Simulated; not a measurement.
# YSe under changes of volume

One of the cells (23.186 Å³/atom); the others are scaled copies at fixed shape and fractional positions:

```
Y Se
1.0
     0.00000    2.85150    2.85150
     2.85150    0.00000    2.85150
     2.85150    2.85150    0.00000
Y Se
1 1
Direct
  0.50000 0.50000 0.50000
  0.00000 0.00000 0.00000
```

- Program: an electronic-structure code
- Functional: PBEsol
- Potentials or basis: built-in PAW
- Cutoff: 420 eV (not typed: the program's choice for these potentials)
- k mesh: 8 × 8 × 8
- Occupations: fermi-dirac, width 0.05 eV
- Spin: spin-orbit coupling, no magnetisation
- Hubbard terms: Y d U = 3 eV

```csv
volume (Å³/atom),energy over the lowest point (meV/atom),pressure (GPa)
21.795,61.97,9.5
22.258,?,?
22.722,20.54,5.0
23.186,8.75,3.2
23.649,2.11,1.5
24.113,0.00,0.0
24.577,1.88,-1.3
```

Problem. What does the run at 22.258 Å³/atom give?

Solution. Energy over the lowest point 38.06 meV/atom; pressure 7.1 GPa.

Worked out: A Birch-Murnaghan fit of order 3 (a polynomial in V^(-2/3)) to the other rows has its minimum at 24.12 Å³/atom with B0 = V·E''(V) = 72 GPa and B' = 5.1. It gives 38.04 meV/atom at 22.258 Å³/atom, against the run's 38.06, and -dE/dV = 7.1 GPa, against 7.1.

Energies are extrapolated to zero smearing.

Caveats: U without spin polarisation on a metal has little footing; the PAW data sets come from PBE, with cores solved anew for the run's functional, which leaves a small shift of forces and pressure.

Cost: 7 timed runs behind this (PBEsol+U single point with spin-orbit coupling; inputs of 2 atoms) took 14 to 20 s of wall time each (median 14 s), on one thread of Arm Neoverse V1. Launch command: `dft run input.yaml --threads 1 --pin off --max-ram 2560MiB --backend cpu --events-out ev --progress --plain --runs-dir out`. The hosts were shared, and the program was a development build.
